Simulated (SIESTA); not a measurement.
**RbH under changes of volume**

One of the cells (27.503 Å³/atom); the others are scaled copies at fixed shape and fractional positions:

```
Rb H
1.0
     0.00000    3.01850    3.01850
     3.01850    0.00000    3.01850
     3.01850    3.01850    0.00000
Rb H
1 1
Direct
  0.00000 0.00000 0.00000
  0.50000 0.50000 0.50000
```

```yaml
Program: SIESTA 5.4.2
Functional: LDA
Potentials_or_basis: PseudoDojo 0.4 standard (LDA files)
Basis: DZP (energy shift 0.003 Ry; two zetas on semicore shells; d shell added on Rb)
Grid_cutoff: 500 Ry
Energy_shift: 0.003 Ry
k_mesh: 8 × 8 × 8
Occupations: fermi-dirac, width 0.05 eV
Spin: no spin polarisation
```

| volume (Å³/atom) | energy over the lowest point (meV/atom) | pressure (GPa) | gap on the mesh (eV) |
| --- | --- | --- | --- |
| 25.852 | 0.00 | -0.8 | 2.50 |
| 26.402 | 3.31 | -1.1 | 2.51 |
| 26.953 | ? | ? | ? |
| 27.503 | 11.95 | -1.4 | 2.54 |
| 28.053 | 17.08 | -1.6 | 2.55 |
| 28.603 | 22.68 | -1.7 | 2.56 |
| 29.153 | 28.69 | -1.8 | 2.57 |

Task: What does the run at 26.953 Å³/atom give?

Result: Energy over the lowest point 7.34 meV/atom; pressure -1.3 GPa; gap on the mesh 2.53 eV.

Worked out: A Birch-Murnaghan fit of order 3 (a polynomial in V^(-2/3)) to the other rows has no minimum within the range. It gives 7.33 meV/atom at 26.953 Å³/atom, against the run's 7.34, and -dE/dV = -1.3 GPa, against -1.3. A straight line through the other rows of the gap, of slope 0.598 eV per unit of ln V (its deformation potential), gives 2.52 eV, against the run's 2.53.

Energies are extrapolated to zero smearing.

Caveats: the basis of atomic orbitals isn't converged, which shifts pressures, moduli and gaps.

A mesh can miss the band edges. Spin-orbit coupling on Rb is left out.

Run times: 7 timed runs behind this (LDA single point; inputs of 2 atoms) needed 11 to 12 s of wall time each (median 12 s), on one thread of Arm Neoverse V2. Launch command of the longest: `siesta RbH.fdf > RbH.out 2>&1`. The hosts were shared with other jobs, which can slow a run.
